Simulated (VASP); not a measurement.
A calculation with VASP 6.6.1 of Ta2C (native input, structure from a POSCAR):

INCAR

```
SYSTEM = Ta2C
PREC = Accurate
ENCUT = 520
EDIFF = 1E-6
ISMEAR = 0
SIGMA = 0.02
LREAL = .FALSE.
LASPH = .TRUE.
NELM = 100
ALGO = Normal
ISIF = 2
LWAVE = .FALSE.
LCHARG = .FALSE.
GGA = RP
NBANDS = 20
```

Contents of KPOINTS:

```
regular mesh
0
G
  10 10 6
  0 0 0
```

The input POSCAR:

```
Ta2C
1.0
    3.1059000000      0.0000000000      0.0000000000
   -1.5529500000      2.6897883016      0.0000000000
    0.0000000000      0.0000000000      4.9464000000
Ta C
2 1
Direct
    0.6666666667      0.3333333333      0.7479900000
    0.3333333333      0.6666666667      0.2520100000
    0.0000000000      0.0000000000      0.0000000000
```

Potentials or basis: VASP PAW PBE potentials, release 64 (Ta_pv, C).

The run is started by

```sh
$ cat potpaw_PBE.64/Ta_pv/POTCAR potpaw_PBE.64/C/POTCAR > POTCAR
$ mpirun -np 1 vasp_std > vasp.out
```

Problem. Write the same calculation in another form: ASE script, Cartesian positions.

Solution. As run:

The input run.py:

```python
from ase.calculators.vasp import Vasp
from ase.dft.bandgap import bandgap
from ase.io import read

atoms = read('Ta2C.xyz')
calc = Vasp(
    directory='calc',
    xc='rpbe',
    pp='PBE',
    setups='materialsproject',
    prec='Accurate',
    encut=520,
    ediff=1e-06,
    ismear=0,
    sigma=0.02,
    lreal=False,
    lasph=True,
    nelm=80,
    algo='Normal',
    isif=2,
    lwave=False,
    lcharg=True,
    lelf=True,
    lvhar=True,
    kpts=[10, 10, 6],
    gamma=True,
    nbands=20,
)
atoms.calc = calc

print('energy (eV):', atoms.get_potential_energy())
print('free energy (eV):', atoms.get_potential_energy(force_consistent=True))
print('forces (eV/A):')
print(atoms.get_forces())
print('stress (eV/A^3, Voigt):', atoms.get_stress())
print('Fermi level (eV):', calc.get_fermi_level())
gap, top, bottom = bandgap(calc)
print('band gap (eV):', gap, 'from (spin, k, band)', top, 'to', bottom)
```

Ta2C.xyz

```xyz
3
Lattice="3.1059000000 0.0000000000 0.0000000000 -1.5529500000 2.6897883016 0.0000000000 0.0000000000 0.0000000000 4.9464000000" Properties=species:S:1:pos:R:3 pbc="T T T"
Ta     1.5529500002      0.8965961004      3.6998577360
Ta    -0.0000000002      1.7931922012      1.2465422640
C      0.0000000000      0.0000000000      0.0000000000
```

Potentials or basis: VASP PAW PBE potentials, release 64 (Ta_pv, C).

The run is started by

```bash
$ python run.py
```

Both were run:

|  | native input, structure from a POSCAR | ASE script, Cartesian positions |
| --- | --- | --- |
| Pressure | 8.1 GPa | 8.1 GPa |
| Largest force | 0.299 eV/Å | 0.299 eV/Å |
| Band gap on the k mesh | none (metal or under the smearing width) | none (metal or under the smearing width) |

Keys that steer only the numerical path or the files written may differ.

Caveat: the PAW data sets were made with another functional, which shifts forces and pressure a little.

Of two timed runs behind this (RPBE single point; inputs of 3 atoms), the shorter needed 35 s of wall time and the longer 36 s, on one MPI rank of Intel Xeon Platinum 8488C (Sapphire Rapids). The hosts were shared with other jobs, which can slow a run.
